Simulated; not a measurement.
# AlHO$_{2}$, a database entry at a rescaled volume

```xyz
16
Lattice="4.3143 0.0000 0.0000 0.0000 9.3065 0.0000 0.0000 0.0000 2.8091" Properties=species:S:1:pos:R:3 pbc="T T T"
Al    0.1950    7.9738    0.7023
Al    4.1193    1.3327    2.1068
Al    2.3522    5.9859    2.1068
Al    1.9622    3.3206    0.7023
O     3.0545    1.8427    0.7023
O     1.2598    7.4638    2.1068
O     0.8974    2.8106    2.1068
O     3.4169    6.4959    0.7023
O     0.8663    0.5026    0.7023
O     3.4480    8.8040    2.1068
O     3.0235    4.1507    2.1068
O     1.2908    5.1558    0.7023
H     1.6394    1.0237    0.7023
H     2.6749    8.2828    2.1068
H     3.7966    3.6295    2.1068
H     0.5177    5.6770    0.7023
```

Level: r2SCAN, no spin polarisation; 500 eV; 6×3×9 Γ-centred mesh; fermi-dirac occupations (width 0.1 eV); the program, fixed geometry.

Task: What is the band gap?

Result: The gap on the k mesh is 7.20 eV; the mesh may miss the band edges, so the true gap of this level can be smaller.

Task: Is it stable against the elements?

Result: -2.42 eV an atom against the elements' usual phases (free molecules for gases, crystals otherwise, with no correction for O₂ or N₂), so it is bound against them; other compounds may still compete. Relaxing would lower it.

Task: Which atom feels the largest force, and which way?

Result: The largest is on H13 (and as large on other atoms): 3.17 eV/Å, components (3.14, 0.45, 0.00). It makes 154° with the line to a nearest neighbour, O9 at 0.93 Å, pointing away from it.

Task: Is the cell too large or too small?

Result: The pressure is 14.3 GPa (compression positive), so with the atoms held at these fractions the cell would first expand; the forces are large, so a full relaxation may end otherwise. The principal stresses 6.8, 14.0, 22.2 GPa differ, so its shape would change too.

Task: Which element gives electrons and which takes them?

Result: Bader charges in e: Al +2.59, H +0.66, O -1.68 to -1.57. In the mean Al gives up most and O takes most.

Origin: a database entry at a rescaled volume. Caveats: an odd or shifted mesh can miss the band edges, so this level's true gap may be smaller; forces this large suggest misplaced atoms in the database entry; atoms or cell far from equilibrium.

Timing: the run behind this (16 atoms in its input) needed 2.7 min of wall time on one thread (processor not recorded). The program was a development build.
